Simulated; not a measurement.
## Hg on an In site in In2O3, calculated

All numbers are calculated (PBE, collinear spin where a state has unpaired electrons to hold, no spin-orbit coupling; PAW set soft_2, 420 eV, k-mesh 2×2×2 shifted by half a step), not measured.

The relaxed host crystal (Kohn–Sham gap 0.96 eV over the whole zone):

```xyz
10
Lattice="2.7876 1.6094 4.9190 -2.7876 1.6094 4.9190 0.0000 -3.2189 4.9190" Properties=species:S:1:pos:R:3 pbc="T T T"
In    0.0000    0.0000    9.4858
In    0.0000    0.0000   12.6498
In    0.0000    0.0000    5.2713
In    0.0000    0.0000    2.1073
O    -1.9609   -0.1775    6.1488
O     0.8267    1.7869    6.1488
O     1.1342   -1.6094    6.1488
O     1.9609    0.1775    8.6083
O    -1.1342    1.6094    8.6083
O    -0.8267   -1.7869    8.6083
```

Supercell of 40 atoms, rows of the matrix [[-1,1,1],[1,-1,1],[1,1,-1]] times the cell vectors; Hg on an In site at (0.643, 0.643, 0.643) in fractions of the cell above. Atoms are relaxed at the host's cell; charged cells sit in a uniform background.

The defect was relaxed in the charges 0, -1. Distances from the Hg atom (Å), by shell of the perfect crystal:

| shell | perfect crystal | state A | state B |
| --- | --- | --- | --- |
| 3 O | 2.16 | 2.24 | 2.24 |
| 3 O | 2.29 | 2.42 | 2.60 |
| 1 In | 3.16 | 3.21 | 3.34 |
| 3 In | 3.30 | 3.32 | 3.35 |

| state | moment of the cell (μB) | moment on Hg (μB) | gap of the cell on the mesh (eV) | carriers |
| --- | --- | --- | --- | --- |
| A | 1.00 | 0.15 | 0.00 | level in the gap, partly filled |
| B | 0.00 | 0.00 | 1.96 | none in the bands |

On this mesh the host's own supercell has a gap of 2.39 eV.

**Question.** Which state has which charge?

**Answer.** A has charge 0; B has charge -1.

At charge 0 a level in the gap is left partly filled; a distortion or another spin state could split it and lower the energy.

**Question.** Where are the charge-transition levels, and which charge is stable?

**Answer.** Charge-transition levels, with point-charge and potential-alignment terms: (0/-1) lies 0.61 eV above the valence band top. Lowest charge for a Fermi level at the valence band top: 0, at mid gap: 0, at the conduction band bottom: -1 (among the charges 0, -1).

Formation energy of the neutral defect: 4.59 eV, taking atoms from and to the elements' standard states (no corrections for gases), so it belongs to those chemical potentials alone.

Relaxed cell at charge -1:

```
In2O3 Hg_In charge -1
1.0
    -5.5752   -3.2189    4.9190
     5.5752   -3.2189    4.9190
     0.0000    6.4377    4.9190
Hg In O
1 15 24
Direct
  0.6236 0.6236 0.6236
  0.1419 0.1405 0.6448
  0.1405 0.6448 0.1419
  0.6448 0.1419 0.1405
  0.8502 0.8502 0.8502
  0.3547 0.3554 0.8599
  0.3554 0.8599 0.3547
  0.8599 0.3547 0.3554
  0.3572 0.3572 0.3572
  0.8559 0.8570 0.3592
  0.8570 0.3592 0.8559
  0.3592 0.8559 0.8570
  0.1420 0.1420 0.1420
  0.6445 0.6428 0.1427
  0.6428 0.1427 0.6445
  0.1427 0.6445 0.6428
  0.6023 0.2527 0.3992
  0.1008 0.7504 0.3962
  0.1023 0.2509 0.8993
  0.5994 0.7572 0.9093
  0.2527 0.3992 0.6023
  0.7572 0.9093 0.5994
  0.7504 0.3962 0.1008
  0.2509 0.8993 0.1023
  0.3992 0.6023 0.2527
  0.8993 0.1023 0.2509
  0.9093 0.5994 0.7572
  0.3962 0.1008 0.7504
  0.3803 0.7645 0.6014
  0.9013 0.2548 0.6011
  0.9003 0.7552 0.0989
  0.3984 0.2472 0.1042
  0.6014 0.3803 0.7645
  0.0989 0.9003 0.7552
  0.1042 0.3984 0.2472
  0.6011 0.9013 0.2548
  0.7645 0.6014 0.3803
  0.2472 0.1042 0.3984
  0.2548 0.6011 0.9013
  0.7552 0.0989 0.9003
```

Caveats: semilocal functionals make gaps too small, which shifts levels too; small supercell, so energies and levels can be off by tenths of an eV; the atoms kept the symmetry of the start, so a distorted state could lie lower; the program doubts the potential alignment, as is usual in cells this small.

Time and hardware: 6 of the runs behind this took 3.2 s to 2.3 min of wall time each (median 28 s), on 8 threads of Arm Neoverse V2. Of these: PBE single point (40 atoms), 3.2 s; PBE cell relaxation (10 atoms), 16 s; PBE relaxation (2 runs, 40 atoms), 40 to 74 s each; PBE phonon run, 2.3 min. Launch command: `dft run input.yaml --threads 8 --pin off --max-ram 16384MiB --backend cpu --events-out ev --progress --plain --runs-dir out`. This isn't a like-for-like benchmark. The machines were shared, so the times are rough. The program was a development build.
